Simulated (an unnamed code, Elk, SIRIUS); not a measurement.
One calculation of CdSe, 3 ways

```
Cd Se
1.0
     0.00000    3.07027    3.07027
     3.07027    0.00000    3.07027
     3.07027    3.07027    0.00000
Cd Se
1 1
Direct
  0.00000 0.00000 0.00000
  0.25000 0.25000 0.25000
```

The cell is a database's computed one, not the measured one.

Alike in all runs: task equation of state; functional PBEsol; k mesh 8 × 8 × 8; occupations fermi-dirac, width 0.05 eV; no spin polarisation; no spin-orbit coupling.

| program and potentials | plane-wave cutoff (eV) | notes | equilibrium volume (Å³/atom) | bulk modulus (GPa) |
| --- | --- | --- | --- | --- |
| unnamed code, all-electron LAPW, scalar-relativistic | - | - | 28.13 | 52.1 |
| SIRIUS, all-electron FP-LAPW, apw+lo standard | - | - | 28.10 | 51.2 |
| Elk, all-electron APW+lo, large basis | - | - | 28.13 | 52.2 |

The equilibrium volume spans 28.10 (SIRIUS, all-electron FP-LAPW, apw+lo standard) to 28.13 Å³/atom (Elk, all-electron APW+lo, large basis), with all-electron results at 28.10 to 28.13. The bulk modulus spans 51.2 (SIRIUS, all-electron FP-LAPW, apw+lo standard) to 52.2 GPa (Elk, all-electron APW+lo, large basis), with all-electron results at 51.2 to 52.2.

The functional is the same throughout but for its coding, so the spread measures potentials, basis and numerics; runs on potential files found faulty are left out.

The three all-electron codes give nearly the same equilibrium volume for zincblende CdSe, while the bulk modulus varies relatively more, as expected of a quantity set by the curvature of the energy curve rather than by the position of its minimum. SIRIUS gives both the smallest volume and the lowest bulk modulus, 51.2 GPa. Compression normally stiffens a crystal, so the volume shift can't account for the softer value; a less complete basis or a difference in the fit probably does.

The modest stiffness itself reflects long, strongly polar Cd–Se bonds in an open tetrahedral network. The large electronegativity difference weakens the covalent part of the bonding relative to less polar semiconductors of the same structure, and the filled Cd 4d shell adds little net bonding. All three equilibrium volumes lie below that of the listed cell, which is therefore slightly expanded for this functional. The results don't establish whether zincblende is favoured over wurtzite, the usual ambient form of CdSe.

Wall-clock times with 2 atoms in the input: PBEsol equation of state in the unnamed code, 55 s on one thread of Intel Xeon 6975P-C (Granite Rapids). Time covers all that its run computed. The hosts were shared, so the times are rough. The unnamed code was a development build.
